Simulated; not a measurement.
ZrTiN2:

```
Zr Ti N
1.0
     1.57391    0.90870    5.11815
    -1.57391    0.90870    5.11815
     0.00000   -1.81740    5.11815
Zr Ti N
1 1 2
Direct
  0.50000 0.50000 0.50000
  0.00000 0.00000 0.00000
  0.25633 0.25633 0.25633
  0.74367 0.74367 0.74367
```

The cell comes from a database or a generator and needn't be the stable form of this composition.

Below is the output of the program for this cell. Logs are shortened: lines on timing, memory, paths and dates and some standing lists are left out, and cuts for length are marked.

```text
Warning: RAYON_NUM_THREADS=2 ignored (pool sized by the plan → 2); use --threads N
Zr: projections on atomic orbitals take those of the free atom 1s2 2s2 2p6 3s2 3p6 3d10 4s2 4p6 4d2 5s2, of charge +0.00 (hamiltonian.pseudopotentials.projection_atoms)
Ti: projections on atomic orbitals take those of the free atom 1s2 2s2 2p6 3s2 3p6 3d2 4s2, of charge +0.00 (hamiltonian.pseudopotentials.projection_atoms)
N: projections on atomic orbitals take those of the free atom 1s2 2s2 2p3, of charge +0.00 (hamiltonian.pseudopotentials.projection_atoms)
LAPW: plane waves up to 8.898 Å⁻¹, error target 2.0e-3 eV per atom; small_component_spin mean_spin; N in spheres of 0.975 Å, 7 of its electrons in bands, Dirac shells []; Ti in spheres of 1.193 Å, 18 of its electrons in bands, Dirac shells []; Zr in spheres of 1.193 Å, 30 of its electrons in bands, Dirac shells [] (how accurate: hamiltonian.pseudopotentials.lapw.basis_error, Limitations)
Engine: dft, aarch64-unknown-linux-gnu
Pseudopotentials: kind: all_electron
Pseudopotential: Zr, LAPW, valence charge 30, lapw/all_electron/scalar/gaussian/Zr, Koelling and Harmon's equation, gaussian nucleus
Pseudopotential: Ti, LAPW, valence charge 18, lapw/all_electron/scalar/gaussian/Ti, Koelling and Harmon's equation, gaussian nucleus
Pseudopotential: N, LAPW, valence charge 7, lapw/all_electron/scalar/gaussian/N, Koelling and Harmon's equation, gaussian nucleus
Functional definition: PBEsol
  exchange = pbesol_x
  correlation = pbesol_c
Crystal: 4 atoms, lattice volume = 43.920 Å³
Basis set: ecut = 301.6379436201879 eV, 525 PW (Γ), FFT grids on a1−a3, a2−a3, a3, exchange–correlation at level 2
[... 45 lines left out ...]
  Basis errors (estimates in eV, not in F): energy 5.9e-4 per atom: plane waves 5.1e-4 (2.9e-4 summed), levels above the bands 1.0e-36, relativity 2.5e-8, radial functions 7.7e-5, core shells 4.8e-7; eigenvalues (radial functions only) 2.8e-6; not estimated: angular momenta, meshes, grids; target (lapw.basis_error) 2.0e-3; muffin-tin radii N 0.975 Å, Ti 1.193 Å, Zr 1.193 Å
--- Forces (eV/Å), atoms counted from 1 ---
  atom   1  Zr     0.00000000    -0.00000000     0.00000000
  atom   2  Ti    -0.00000000     0.00000000     0.00000000
  atom   3  N     -0.00000000     0.00000000    -0.20342093
  atom   4  N      0.00000000    -0.00000000     0.20342093
  max |Σ_I F_I| component: 2.78e-17 eV/Å
--- Stress (GPa, compression-positive) ---
       -7.995748       0.000000      -0.000000
        0.000000      -7.995748      -0.000000
       -0.000000      -0.000000      -7.527891
  P = ⅓ Tr σ = -7.8398 GPa (-78.398 kbar)
--- Band table (eV; the first three rows and the last of 116) ---
  k-point 0: bands = ["-421.3801", "-421.3801", "-421.3476", "-380.7268", "-357.3670", "-357.3670", "-293.8575", "-293.8549", "-293.8549", "-151.2887", "-151.2887", "-151.2867", "-151.2846", "-151.2846", "-39.7464", "-31.3766", "-16.1504", "-15.9835", "-15.9835", "-9.6923", "-9.0373", "-9.0373", "1.7295", "4.1451", "10.5688", "12.8710", "12.8710", "15.9451", "15.9451", "16.0246", "17.8843", "17.8843", "17.8989", "19.3699", "19.3699", "20.6640", "20.8979", "20.8979"]
  k-point 1: bands = ["-421.3801", "-421.3801", "-421.3476", "-380.7269", "-357.3669", "-357.3668", "-293.8575", "-293.8548", "-293.8548", "-151.2887", "-151.2887", "-151.2867", "-151.2846", "-151.2846", "-39.7434", "-31.3652", "-16.1420", "-16.0130", "-15.9898", "-9.6694", "-9.1485", "-9.0595", "1.9051", "4.0424", "10.8107", "12.9503", "12.9554", "14.9791", "15.5810", "15.5855", "17.8081", "18.3160", "18.3428", "19.5863", "19.9132", "20.6257", "20.7541", "20.8763"]
  k-point 2: bands = ["-421.3801", "-421.3800", "-421.3476", "-380.7270", "-357.3669", "-357.3665", "-293.8574", "-293.8548", "-293.8548", "-151.2887", "-151.2887", "-151.2867", "-151.2846", "-151.2846", "-39.7351", "-31.3342", "-16.1212", "-16.0891", "-16.0064", "-9.6103", "-9.4289", "-9.1174", "2.3544", "3.8135", "11.3746", "13.0997", "13.1651", "13.4828", "14.8174", "14.9700", "17.6380", "19.0648", "19.1669", "19.6630", "20.1285", "20.5929", "21.0113", "21.3329"]
  k-point 115: bands = ["-421.3801", "-421.3801", "-421.3476", "-380.7269", "-357.3670", "-357.3670", "-293.8575", "-293.8548", "-293.8548", "-151.2887", "-151.2887", "-151.2867", "-151.2846", "-151.2846", "-39.7490", "-31.3780", "-16.1337", "-15.9832", "-15.9832", "-9.7438", "-9.0377", "-9.0377", "2.7990", "2.8667", "12.7430", "12.9034", "13.8353", "13.8353", "14.0977", "14.0977", "18.7151", "18.7151", "18.8017", "19.1034", "19.7022", "19.7022", "21.7321", "21.7321"]
Occupation matrices written to <dir>
--- Occupation matrices: 2 shells (run DFT+U table (ortho-atomic); ε = 4.20e-3) ---
  Zr0 d_4D: site group D3d (-3m)
  Zr0 d_4D -      Tr n = 1.4261  λ = 0.273 0.273 0.283 0.298 0.298  [2× xz 0.43 (Eg 0.94) Eg(1.00) | z2 1.00 (T2g 1.00) A1g(1.00) | 2× x2-y2 0.43 (T2g 0.94) Eg(1.00)]
  Ti1 d_3D: site group D3d (-3m)
  Ti1 d_3D -      Tr n = 1.3320  λ = 0.251 0.251 0.270 0.270 0.289  [2× x2-y2 0.43 (Eg 0.72) Eg(1.00) | 2× xz 0.43 (T2g 0.72) Eg(1.00) | z2 1.00 (T2g 1.00) A1g(1.00)]
  Tr n, λ and their labels are of the run-group-symmetrised matrices; stabiliser: 24 of 24 elements of G0×{1,Θ} (closed), max defect 9.1e-16 at τ = 8.9e-4
```

What input gives this log?

Density of states with PBEsol+U, no spin polarisation. The files as run (others can give the same):

input.yaml
```yaml
crystal:
  lattice:
    - [1.5739121241, 0.9086985885, 5.1181518042]
    - [-1.5739121241, 0.9086985885, 5.1181518042]
    - [0.0, -1.8173971771, 5.1181518042]
  atoms:
    - { symbol: Zr, position: [0.5, 0.5, 0.5] }
    - { symbol: Ti, position: [0.0, 0.0, 0.0] }
    - { symbol: "N", position: [0.256326, 0.256326, 0.256326] }
    - { symbol: "N", position: [0.743674, 0.743674, 0.743674] }
kpoints:
  mp_grid: { grid: [10, 10, 10] }
scf:
  occupations: { method: fermi_dirac, width: 0.05 }
hamiltonian:
  xc: pbesol
  pseudopotentials: { kind: all_electron, lapw: { basis_error: 0.002 } }
  hubbard:
    sites: [{ species: Ti, l: d, u_eff: 2 }, { species: Zr, l: d, u_eff: 2 }]
    double_counting: fll
    projectors: ortho-atomic
output:
  forces: true
  stress: true
  eigenvalues: true
  dos: { projected: false, de: 0.1, e_range: [-10, 8] }
  hubbard: {}
```

Potentials or basis: all-electron LAPW, scalar-relativistic.
Run with:
```bash
$ dft run input.yaml --threads 2 --pin off --max-ram 8192MiB --backend cpu --events-out ev --progress --plain --runs-dir out
```

Caveat: U without spin polarisation on a metal has little footing; the density of states is complete only up to the lowest level of the last band computed.

Run time: the run behind this (4 atoms in its input) took 44 s on 2 threads of Arm Neoverse V2, with a peak memory of 0.83 GiB. The host was shared with other jobs. The program was a development build.
